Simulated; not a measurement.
Here is a calculation.

Contents of input.yaml:

```yaml
crystal:
  lattice:
    - [3.950839, 0.0, 0.0]
    - [0.0, 3.950839, 0.0]
    - [0.0, 0.0, 3.950839]
  atoms:
    - { symbol: Mg, position: [0.5, 0.5, 0.5] }
    - { symbol: Na, position: [0.0, 0.0, 0.0] }
    - { symbol: F, position: [0.0, 0.5, 0.5] }
    - { symbol: F, position: [0.5, 0.0, 0.5] }
    - { symbol: F, position: [0.5, 0.5, 0.0] }
hamiltonian:
  xc: pbe
  pseudopotentials: { kind: paw }
kpoints:
  mp_grid: { grid: [6, 6, 6] }
scf:
  occupations: { method: fixed }
phonons:
  method: dfpt
  dielectric: true
  rigid_motions: translations
```

Potentials or basis: built-in PAW.

The run is started by

```console
$ dft run input.yaml --threads 2 --pin off --max-ram 5632MiB --backend cpu --events-out ev --progress --plain --runs-dir out
```

Q: Predict the electronic dielectric tensor (diagonal).

A: 1.93.

Q: What does it give for the Born charges (mean of the diagonal)?

A: Mg +1.94; Na +1.14; F -1.03 e.

Q: Predict the most unstable mode.

A: 52i cm⁻¹.

Q: What does it give for the band gap on the k mesh?

A: 5.94 eV, indirect (least direct gap 6.37 eV).

Born effective charge tensors (e):
atom 1, Mg
```
1.94 0.00 0.00
0.00 1.94 0.00
0.00 0.00 1.94
```
atom 2, Na
```
1.14 0.00 0.00
0.00 1.14 0.00
0.00 0.00 1.14
```
atom 3, F
```
-1.30  0.00  0.00
 0.00 -0.89  0.00
 0.00  0.00 -0.89
```
atom 4, F
```
-0.89  0.00  0.00
 0.00 -1.30  0.00
 0.00  0.00 -0.89
```
atom 5, F
```
-0.89  0.00  0.00
 0.00 -0.89  0.00
 0.00  0.00 -1.30
```

Caveat: some modes are imaginary. A hybrid or GW would open this gap; PBE tends to underestimate it.

Timing: the PBE phonon run behind this took 99 s (wall time) on 2 threads of Intel Xeon at 2.5 GHz (Skylake/Cascade Lake), with a peak memory of 0.72 GiB. The host was shared, and the program was a development build.
